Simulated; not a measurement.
# HfPt: frozen-core PAW against all-electron methods

```yaml
crystal:
  lattice:
    - [3.23000, 0.00000, 0.00000]
    - [0.00000, 3.23000, 0.00000]
    - [0.00000, 0.00000, 3.23000]
  atoms:
    - { symbol: Hf, position: [0.00000, 0.00000, 0.00000] }
    - { symbol: Pt, position: [0.50000, 0.50000, 0.50000] }
```

Atoms are numbered in the order listed.

The geometry is COD entry 1522741, unchecked; take it as a test cell.

No spin–orbit coupling, which matters for the heavy atoms here.

Methods: DFT, PBEsol, PAW with the program's default frozen-core files, scalar-relativistic; DFT, PBEsol, all-electron PAW with datasets made for the crystal, scalar-relativistic; DFT, PBEsol, all-electron LAPW, scalar-relativistic.

For PAW: a Γ-centred 11×11×11 k mesh, Fermi–Dirac smearing of 0.03 eV, cutoff 420 eV, no spin polarisation; the PAW files were made with PBE, and the program remakes their frozen cores for this functional. The crystal-made all-electron datasets (AE datasets) take a cutoff of 400 eV at this cell. LAPW targets a basis error of 1 meV/atom. The runs share mesh, smearing and spin set-up. Plane-wave (PAW) pressures include the program's estimate of the Pulay term.

Stress and pressure are positive in compression.

Levels count from the Fermi level.

```csv
quantity,PAW,AE datasets,LAPW
pressure (GPa),13.07,13.09,13.09
highest filled level at X (eV),-1.213,-1.212,-1.212
lowest empty level at X (eV),0.805,0.803,0.803
highest filled level at Γ (eV),-3.534,-3.534,-3.534
lowest empty level at Γ (eV),1.193,1.195,1.195
highest filled level at R (eV),-1.896,-1.895,-1.895
lowest empty level at R (eV),2.533,2.535,2.535
```

PAW's pressure differs from the LAPW value by -0.02 GPa. Datasets made for the crystal and LAPW share parts of one code, so their agreement isn't an independent check.

Timing: 3 timed runs behind this (inputs of 2 atoms) took 13 to 27 s of wall time each, on one thread of Intel Xeon 6975P-C (Granite Rapids). Launch command: `dft run input.yaml --threads 1 --pin off --max-ram 3072MiB --backend cpu --events-out ev --progress --plain --runs-dir out`. The hosts were shared with other jobs. The program was a development build.
